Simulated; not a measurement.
Structure: a 20-atom cell of SrBiO3 (P2_1/c) from a materials database, at its r2SCAN minimum. Sr is surrounded by 6 O at 2.50–2.82 Å; Bi is surrounded by 6 O at 2.31–2.33 Å; Bi is surrounded by 6 O at 2.12–2.13 Å; O is surrounded by 2 Bi at 2.13–2.33 Å and 2 Sr at 2.53–2.79 Å; O is surrounded by 2 Bi at 2.12–2.31 Å and 2 Sr at 2.53–2.82 Å; O is surrounded by 2 Bi at 2.13–2.33 Å and 2 Sr at 2.50–2.60 Å.

Space group P2_1/c (No. 14). a = 5.948 Å, b = 6.128 Å, c = 10.362 Å, α = 90.00°, β = 124.94°, γ = 90.00°
```json
{"atom": "Sr", "site": "4e", "symmetry": "1", "x": "0.7364", "y": "0.4498", "z": "0.7507"}
{"atom": "Bi", "site": "2a", "symmetry": "-1", "x": "0.0000", "y": "0.0000", "z": "0.0000"}
{"atom": "Bi", "site": "2d", "symmetry": "-1", "x": "0.5000", "y": "0.0000", "z": "0.5000"}
{"atom": "O", "site": "4e", "symmetry": "1", "x": "0.6297", "y": "0.2159", "z": "0.9409"}
{"atom": "O", "site": "4e", "symmetry": "1", "x": "0.7338", "y": "0.6936", "z": "0.9474"}
{"atom": "O", "site": "4e", "symmetry": "1", "x": "0.1577", "y": "0.5420", "z": "0.7626"}
```

The questions ask for values computed with a plane-wave code on this geometry. Non-magnetic throughout; all numbers are computed.

Given (6×4×4 mesh): With PBE the valence top lies at C₂ and the conduction bottom at Y₂, 0.56 eV higher; the smallest vertical gap, at Y₂, is 1.23 eV.

Q: Estimate the gap with PBE+SOC on 6×4×4.

A: PBE+SOC gives an indirect gap of 0.47 eV, from C₂ to Y₂; the least direct gap is 1.15 eV at Y₂. The gap differs by -0.09 eV from PBE's.

Q: Estimate the gap with r2SCAN on 6×4×4.

A: r2SCAN gives an indirect gap of 0.73 eV, from C₂ to Y₂; the least direct gap is 1.45 eV at Y₂. The gap differs by +0.17 eV from PBE's.

Q: What do these levels agree on?

A: For gaps to 0.1 eV, spin-orbit coupling (up to 0.09 eV here) is at the margin. Among these functionals the gap stays indirect.

Only the levels marked +SOC include spin-orbit coupling.

Run but not listed, since they were read on a mesh alone, on too coarse a mesh, or into states of the vacuum: HSE06, PBE0.

Time and hardware: 5 timed runs behind this (inputs of 20 atoms) needed 12 to 96 s of wall time each (median 21 s), on one NVIDIA H100 GPU, with 2 threads of AMD EPYC 7R13 (Zen 3). Among them: PBE band structure, 12 s; r2SCAN single point, 16 s; r2SCAN relaxation, 43 s; PBE relaxation, 96 s. Each time covers all that its run computed. The hosts were shared, and the program was a development build.
